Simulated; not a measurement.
# 4 layers of MoSe2: gaps at several levels of theory, part 2 of 4

Take 4 layers of MoSe2 out of the relaxed bulk and relax. Aim: the gap, band edges and levels at named points of 4 layers of MoSe2.

DFT PBE+D3(BJ), scalar-relativistic, plane waves, PAW. Earlier steps stand in the parts before. Steps at another level of theory say so in their titles or inputs.

### 6 Levels with PBE+D3(BJ)

Input file input.yaml:

```yaml
crystal:
  lattice:
    - [3.2784043662, 0.0, 0.0]
    - [-1.6392021831, 2.839181465, 0.0]
    - [0.0, 0.0, 70.877581658]
  atoms:
    - { symbol: Se, position: [0.3333333333, 0.6666666667, 0.3415534491] }
    - { symbol: Mo, position: [0.6666666667, 0.3333333333, 0.3651902461] }
    - { symbol: Se, position: [0.3333333333, 0.6666666667, 0.3888220222] }
    - { symbol: Se, position: [0.6666666667, 0.3333333333, 0.4314756526] }
    - { symbol: Mo, position: [0.3333333333, 0.6666666667, 0.4550890085] }
    - { symbol: Se, position: [0.6666666667, 0.3333333333, 0.478702209] }
    - { symbol: Se, position: [0.3333333333, 0.6666666667, 0.521297791] }
    - { symbol: Mo, position: [0.6666666667, 0.3333333333, 0.5449109915] }
    - { symbol: Se, position: [0.3333333333, 0.6666666667, 0.5685243474] }
    - { symbol: Se, position: [0.6666666667, 0.3333333333, 0.6111779778] }
    - { symbol: Mo, position: [0.3333333333, 0.6666666667, 0.6348097539] }
    - { symbol: Se, position: [0.6666666667, 0.3333333333, 0.6584465509] }
  periodic: [true, true, false]
basis:
  ecutwfc: 420
kpoints:
  mp_grid: { grid: [9, 9, 1] }
  band_path:
    path:
      - [0.0, 0.0, 0.0]
      - [0.05, 0.0, 0.0]
      - [0.1, 0.0, 0.0]
      - [0.15, 0.0, 0.0]
      - [0.2, 0.0, 0.0]
      - [0.25, 0.0, 0.0]
      - [0.3, 0.0, 0.0]
      - [0.35, 0.0, 0.0]
      - [0.4, 0.0, 0.0]
      - [0.45, 0.0, 0.0]
      - [0.5, 0.0, 0.0]
      - [0.4833333333, 0.0333333333, 0.0]
      - [0.4666666667, 0.0666666667, 0.0]
      - [0.45, 0.1, 0.0]
      - [0.4333333333, 0.1333333333, 0.0]
      - [0.4166666667, 0.1666666667, 0.0]
      - [0.4, 0.2, 0.0]
      - [0.3833333333, 0.2333333333, 0.0]
      - [0.3666666667, 0.2666666667, 0.0]
      - [0.35, 0.3, 0.0]
      - [0.3333333333, 0.3333333333, 0.0]
      - [0.3, 0.3, 0.0]
      - [0.2666666667, 0.2666666667, 0.0]
      - [0.2333333333, 0.2333333333, 0.0]
      - [0.2, 0.2, 0.0]
      - [0.1666666667, 0.1666666667, 0.0]
      - [0.1333333333, 0.1333333333, 0.0]
      - [0.1, 0.1, 0.0]
      - [0.0666666667, 0.0666666667, 0.0]
      - [0.0333333333, 0.0333333333, 0.0]
      - [0.182292, 0.184896, 0.0]
    npoints: 1
hamiltonian:
  xc: pbe
  dispersion: d3bj
scf:
  occupations: { method: gaussian, width: 0.02 }
  n_extra_bands: 6
output:
  forces: true
  stress: true
  eigenvalues: true
  write_density: true
  write_potential: true
  elf: true
  volumetric_format: npy
```

Command:

```bash
dft run input.yaml --threads 8 --pin off --max-ram 22528MiB --backend cpu --events-out ev --progress --plain --runs-dir out
```

Log:

```text
Warning: RAYON_NUM_THREADS=8 ignored (pool sized by the plan → 8); use --threads N
scf.n_extra_bands = 6 over 92 filled bands (N_el = 184.0): the run solves 98 bands
Engine: dft, aarch64-unknown-linux-gnu
Pseudopotentials: kind: paw
Pseudopotential: Se, paw, valence charge 16, recommended cutoff 420 eV (normal), Se.paw
Pseudopotential: Mo, paw, valence charge 14, recommended cutoff 420 eV (normal), Mo.paw
Functional definition: PBE
  parameter kappa = 0.804
  parameter beta = 0.06672455060314922
  exchange = pbe_x(kappa = kappa, mu = beta*pi^2/3)
  correlation = pbe_c(beta = beta)
Crystal: 12 atoms, lattice volume = 659.727 Å³
Basis set: ecut = 420 eV, 13113 PW (Γ), exchange–correlation on 48×48×960 points (8 copies of the dense FFT grid, shifted against one another)
Bands: 98, of which v1, the nominal top of the filled ones, is band 92 counted from 1 (91 counted from 0)
Symmetry: 12 space group operations
Space group: P-3m1 (ITA 164), of the structure as read, at distance tolerance 8.7e-5 Å
k-points: 12 of 81
Non-local potential: Se, projectors of the file, l = 0: 2, l = 1: 2, l = 2: 3, l = 3: 1
Non-local potential: Mo, projectors of the file, l = 0: 3, l = 1: 2, l = 2: 2, l = 3: 1
PAW form: soft (Blöchl's): semilocal exchange-correlation on the pseudo side does not see the compensation charge
PAW one-centre angular grid: Se, 590 points (default); XC on 64 Gauss nodes
PAW one-centre angular grid: Mo, 590 points (default); XC on 64 Gauss nodes
Initial density: superposition of atomic densities (neutral atoms: chi_scale 0, normalization atom), corrected by the library's trained network
Initial wavefunctions: pseudopotential atomic-orbital guess
Functional: x = pbe(κ = 0.804, μ = 0.2195149727645171), c = pbe(β = 0.06672455060314922)
SCF iter   1: F=—  HF=-63590.002724 eV  |F-HF|=—  |Δ(HF+E_count)|=         —  Δρ=3.24e-3  dr2=2.15e-1  ethr=1.77e-3  ⟨swp⟩=10.5  Hψ=6452  notcnv=0
preconditioner: auto → Resta (q_TF=auto, 2.205 Å⁻¹)  ε∞=4.0  [insulator: Δε(μ)=0.912 eV  Ē_g=7.026 eV  σ=0.020 eV  W_gap=1.00  n_scr=48 (ndim 8)  ℏωp=12.3 eV  f_vac=0.636  D(μ)=0.00/eV (n_scr^D=0)  ε∞_Penn≈4.0  vacuum switching on, ρ_ref=3.6e-3 e/Å³]
SCF iter   2: F=—  HF=-63590.003001 eV  |F-HF|=—  |Δ(HF+E_count)|=   2.76e-4  Δρ=2.24e-3  dr2=1.40e-1  ethr=1.17e-4  ⟨swp⟩=4.0  Hψ=2646  notcnv=0  defer=16
SCF iter   3: F=—  HF=-63589.994254 eV  |F-HF|=—  |Δ(HF+E_count)|=   8.75e-3  Δρ=1.40e-3  dr2=3.93e-3  ethr=7.62e-5  ⟨swp⟩=4.6  Hψ=2240  notcnv=0  defer=16
SCF iter   4: F=—  HF=-63590.000348 eV  |F-HF|=—  |Δ(HF+E_count)|=   6.09e-3  Δρ=2.83e-4  dr2=2.72e-3  ethr=2.13e-6  ⟨swp⟩=4.3  Hψ=2467  notcnv=0  defer=17
SCF iter   5: F=—  HF=-63590.000181 eV  |F-HF|=—  |Δ(HF+E_count)|=   1.67e-4  Δρ=7.99e-5  dr2=7.50e-5  ethr=1.48e-6  ⟨swp⟩=3.1  Hψ=1668  notcnv=0  defer=17
SCF iter   6: F=—  HF=-63589.999900 eV  |F-HF|=—  |Δ(HF+E_count)|=   2.81e-4  Δρ=3.64e-5  dr2=1.59e-5  ethr=4.08e-8  ⟨swp⟩=3.6  Hψ=2430  notcnv=0  defer=16
SCF iter   7: F=—  HF=-63589.999902 eV  |F-HF|=—  |Δ(HF+E_count)|=   2.24e-6  Δρ=2.87e-5  dr2=1.52e-5  ethr=8.64e-9  ⟨swp⟩=3.2  Hψ=2273  notcnv=0  defer=16
SCF iter   8: F=—  HF=-63589.999901 eV  |F-HF|=—  |Δ(HF+E_count)|=   1.68e-6  Δρ=8.19e-6  dr2=4.98e-7  ethr=8.26e-9  ⟨swp⟩=3.0  Hψ=1817  notcnv=0  defer=16
SCF iter   9: F=—  HF=-63589.999901 eV  |F-HF|=—  |Δ(HF+E_count)|=   5.62e-8  Δρ=3.27e-6  dr2=2.52e-7  ethr=5.43e-11  ⟨swp⟩=22.7  Hψ=14526  notcnv=0
SCF iter  10: F=-63589.999901 eV  HF=-63589.999901 eV  |F-HF|=5.85e-8  |Δ(HF+E_count)|=   4.63e-8  Δρ=1.06e-6  dr2=2.07e-8  ethr=5.43e-11  ⟨swp⟩=10.5  Hψ=10150  notcnv=0
SCF 1 converged in 10 iterations: F = -63589.999901 eV  dr2 = 2.07e-8
NSCF: frozen V_eff on 31 k-points
WARN: The input density's exchange-correlation potential varies sharply where the density is thin. Do not read a vacuum level from v_tot or v_xc, or from such a field of the output density. On a cell that repeats whose density bears no net charge and no dipole along the vacuum's axis use v_es (v_loc + v_h of the components); under efield.dipole_correction with no amplitude use v_es + v_field, which holds any external_charges[].barrier, or the levels of the report's work_function block, which leave it out; under a non-zero efield.amplitude the vacuum is tilted and has no level; on a cell that repeats and bears such a dipole with no correction it is tilted too, and efield.dipole_correction with no amplitude gives each side of its ramp a level where efield: is served; in a cell that repeats whose density bears a net charge (total_charge, or a fill off its count) it is curved and has none; of a slab under crystal.periodic whose density bears no net charge use v_es, which has a level on each side, short of where the two are joined; of another it falls or rises all the way out and has none; of a slab beside external_charges read slab_vacuum_level instead, which it has where they leave it neutral. The grid or the basis barely resolves most such structure, and the values can differ between equally converged runs; as a rule a tighter scf.convergence.dr2_threshold does not remove it. Where the density itself ripples (under the LDA too) a higher basis.ecutwfc lessens it. The files hold the spikes' plane waves up to the density's cutoff. Files: v_tot and the like, and their columns of v_z.tsv (output.write_potential); v_xc and the like, and their columns of v_comp_z.tsv (output.write_potential_components); where files of the output density stand in their place, no point of their own thin density is over the threshold below, and this is of outcome.potential() and, of a run that writes arrays (npy), the arrays of these names. Measured: with its Gaussian average of σ = 0.25 Å subtracted twice, the exchange-correlation potential is over 0.1 eV at 48 of the grid points where the equally averaged density (valence and model cores) is under 1e-3 e/Å³, and 0.215 eV at the most among them, at an averaged density of 3.4e-8 e/Å³. See output.write_potential in the manual, Limitations
SCF converged after 10 iterations
Free energy (F): -63589.999901 eV
Harris-Foulkes:  -63589.999901 eV  (|F-HF|=5.85e-8)
Internal energy: -63589.999901 eV  (E = F + TS)
E sigma→0 (E₀):  -63589.999901 eV
Fermi energy:    -4.445656 eV
--- Per-component energies (eV) ---
  E_band       = -6447.308706
  E_kinetic    = 2720.612052
  E_local      = -3092957.928364  (includes V_loc(G=0)·N_el)
  E_nonlocal   = -4191.566226
  E_hartree    = 1544257.962347
  E_xc         = -1572.692373
  E_vxc        = -1708.471671  (∫ρ·V_xc dr)
  E_paw        = -28096.615166  (= ΣΔE_a)
  E_vpaw       = 1174.026323  (= ΣTr[D̂ρ^β])
  E_aug_tail   = -0.004561  (compensation charges beyond the density's cutoff)
  E_ewald      = 1516255.564899
  E_disp       = -5.332508  (pairwise vdW)
  E_smearing   = -0.000000  (= −TS)
  E_closure    = -0.000000  (closes the sum)
  Σ components = -63589.999901   (vs F -63589.999901, Δ=0.00e0)
--- Forces (eV/Å), atoms counted from 1 ---
  atom   1  Se     0.00000000     0.00000000    -0.00008224
  atom   2  Mo     0.00000000    -0.00000000    -0.00001810
  atom   3  Se     0.00000000     0.00000000     0.00013836
  atom   4  Se     0.00000000    -0.00000000    -0.00003495
  atom   5  Mo    -0.00000000     0.00000000    -0.00007052
  atom   6  Se     0.00000000    -0.00000000    -0.00012605
  atom   7  Se    -0.00000000     0.00000000     0.00012605
  atom   8  Mo     0.00000000    -0.00000000     0.00007052
  atom   9  Se     0.00000000     0.00000000     0.00003495
  atom  10  Se     0.00000000    -0.00000000    -0.00013836
  atom  11  Mo    -0.00000000     0.00000000     0.00001810
  atom  12  Se     0.00000000    -0.00000000     0.00008224
  max |Σ_I F_I| component: 4.63e-18 eV/Å
--- 2D stress c σ (N/m, compression-positive) ---
       -0.002060       0.000000       0.000000
        0.000000      -0.002060       0.000000
        0.000000       0.000000       0.000000
  P = ½ c Tr σ = -0.0021 N/m
--- Band table (eV; the first three rows and the last of 12) ---
  k-point 0: bands = ["-66.0880", "-66.0880", "-66.0849", "-66.0849", "-52.7007", "-52.7007", "-52.7007", "-52.7007", "-52.7003", "-52.7003", "-52.7003", "-52.7003", "-52.6911", "-52.6911", "-52.6911", "-52.6911", "-52.6732", "-52.6732", "-52.6732", "-52.6732", "-52.6654", "-52.6654", "-52.6652", "-52.6652", "-52.6645", "-52.6645", "-52.6642", "-52.6642", "-52.6557", "-52.6557", "-52.6557", "-52.6557", "-52.6517", "-52.6515", "-52.6497", "-52.6495", "-52.6416", "-52.6416", "-52.6312", "-52.6312", "-52.6312", "-52.6312", "-52.6147", "-52.6147", "-40.2547", "-40.2547", "-40.2517", "-40.2517", "-40.0540", "-40.0540", "-40.0540", "-40.0540", "-40.0490", "-40.0490", "-40.0490", "-40.0490", "-19.7913", "-19.7012", "-19.5827", "-19.4857", "-18.8372", "-18.6737", "-18.5160", "-18.4087", "-11.3784", "-11.0868", "-10.6900", "-10.3244", "-8.1996", "-7.6218", "-7.4081", "-7.4081", "-7.3983", "-7.3983", "-7.3808", "-7.3808", "-7.3801", "-7.3801", "-6.9292", "-6.4236", "-6.4236", "-6.4005", "-6.4005", "-6.3775", "-6.3775", "-6.3698", "-6.3698", "-6.2322", "-5.9115", "-5.2802", "-5.0452", "-4.9249", "-2.4228", "-2.4228", "-2.4050", "-2.4050", "-2.3730", "-2.3730"]
  k-point 1: bands = ["-66.0851", "-66.0851", "-66.0820", "-66.0820", "-52.7006", "-52.7006", "-52.7004", "-52.7003", "-52.7001", "-52.7001", "-52.6998", "-52.6998", "-52.6911", "-52.6911", "-52.6906", "-52.6906", "-52.6732", "-52.6732", "-52.6726", "-52.6726", "-52.6655", "-52.6655", "-52.6653", "-52.6653", "-52.6647", "-52.6645", "-52.6645", "-52.6643", "-52.6559", "-52.6559", "-52.6558", "-52.6558", "-52.6514", "-52.6513", "-52.6494", "-52.6492", "-52.6413", "-52.6413", "-52.6314", "-52.6314", "-52.6313", "-52.6313", "-52.6145", "-52.6145", "-40.2476", "-40.2475", "-40.2446", "-40.2446", "-40.0868", "-40.0868", "-40.0816", "-40.0816", "-40.0615", "-40.0615", "-40.0564", "-40.0564", "-19.6176", "-19.5295", "-19.4127", "-19.3160", "-18.7307", "-18.5729", "-18.4228", "-18.3218", "-11.1704", "-10.8861", "-10.4935", "-10.1226", "-8.4009", "-7.9104", "-7.8495", "-7.8270", "-7.8095", "-7.8042", "-7.4125", "-7.2422", "-7.2272", "-7.2079", "-7.2052", "-7.1368", "-6.7015", "-6.6740", "-6.6477", "-6.6375", "-6.4061", "-6.3715", "-6.2620", "-5.9670", "-5.8784", "-5.3610", "-5.2619", "-5.2156", "-2.8087", "-2.7914", "-2.7750", "-2.7664", "-2.7656", "-2.6465"]
  k-point 2: bands = ["-66.0777", "-66.0777", "-66.0746", "-66.0746", "-52.7005", "-52.7005", "-52.7004", "-52.7003", "-52.6988", "-52.6987", "-52.6985", "-52.6984", "-52.6911", "-52.6911", "-52.6893", "-52.6893", "-52.6731", "-52.6731", "-52.6713", "-52.6713", "-52.6657", "-52.6656", "-52.6655", "-52.6654", "-52.6654", "-52.6652", "-52.6647", "-52.6644", "-52.6563", "-52.6563", "-52.6560", "-52.6560", "-52.6508", "-52.6506", "-52.6487", "-52.6485", "-52.6407", "-52.6407", "-52.6318", "-52.6318", "-52.6315", "-52.6315", "-52.6138", "-52.6138", "-40.2294", "-40.2294", "-40.2265", "-40.2265", "-40.1689", "-40.1689", "-40.1636", "-40.1636", "-40.0802", "-40.0802", "-40.0751", "-40.0751", "-19.1362", "-19.0553", "-18.9459", "-18.8517", "-18.4355", "-18.2957", "-18.1689", "-18.0864", "-10.6707", "-10.4231", "-10.0699", "-9.7103", "-8.9240", "-8.8535", "-8.8182", "-8.7066", "-8.6909", "-8.4786", "-8.2594", "-8.1713", "-7.2734", "-7.2418", "-7.2074", "-7.1900", "-6.8100", "-6.8015", "-6.7785", "-6.7505", "-6.7408", "-6.6899", "-6.4791", "-6.2162", "-6.0727", "-5.9560", "-5.9497", "-5.9407", "-3.6264", "-3.4811", "-3.2807", "-3.0680", "-3.0333", "-2.9516"]
  k-point 11: bands = ["-66.0599", "-66.0599", "-66.0569", "-66.0569", "-52.6985", "-52.6985", "-52.6977", "-52.6977", "-52.6976", "-52.6975", "-52.6974", "-52.6974", "-52.6886", "-52.6886", "-52.6883", "-52.6883", "-52.6707", "-52.6707", "-52.6703", "-52.6703", "-52.6672", "-52.6668", "-52.6663", "-52.6663", "-52.6657", "-52.6654", "-52.6649", "-52.6649", "-52.6572", "-52.6572", "-52.6565", "-52.6565", "-52.6492", "-52.6492", "-52.6469", "-52.6469", "-52.6391", "-52.6391", "-52.6327", "-52.6327", "-52.6320", "-52.6320", "-52.6123", "-52.6123", "-40.2615", "-40.2615", "-40.2560", "-40.2560", "-40.2274", "-40.2274", "-40.2221", "-40.2221", "-40.1857", "-40.1857", "-40.1829", "-40.1829", "-17.5193", "-17.5193", "-17.4942", "-17.4942", "-17.4575", "-17.4575", "-17.4196", "-17.4196", "-10.5356", "-10.4672", "-10.3843", "-10.3248", "-10.0081", "-10.0081", "-9.9376", "-9.9376", "-9.5045", "-9.3895", "-9.2764", "-9.2028", "-8.9909", "-8.9909", "-8.7564", "-8.7564", "-8.4215", "-8.4215", "-8.1423", "-8.1423", "-7.4706", "-7.4706", "-7.3402", "-7.3402", "-5.4014", "-5.3409", "-5.2645", "-5.2042", "-3.7241", "-3.7241", "-3.7126", "-3.7126", "-3.2644", "-2.9763"]
```

Wall time 19 s (8 threads of Arm Neoverse V2, shared host); peak memory 3.2 GiB.

Levels at named points, in eV from the top of the last band filled by count:

| point | band 90 | band 91 | band 92 | band 93 | band 94 | band 95 |
| --- | --- | --- | --- | --- | --- | --- |
| Γ | -0.36 | -0.12 | 0.00 | 2.50 | 2.50 | 2.52 |
| M | -1.03 | -0.93 | -0.86 | 1.59 | 1.61 | 1.63 |
| K | -0.42 | -0.34 | -0.28 | 1.20 | 1.20 | 1.21 |
| bottom* | -1.07 | -1.04 | -1.03 | 0.85 | 1.05 | 1.32 |

* Points where the relaxation's level has its edges, typed into the path; another level's edges can lie beside them.

(Continued in part 3 of 4.)
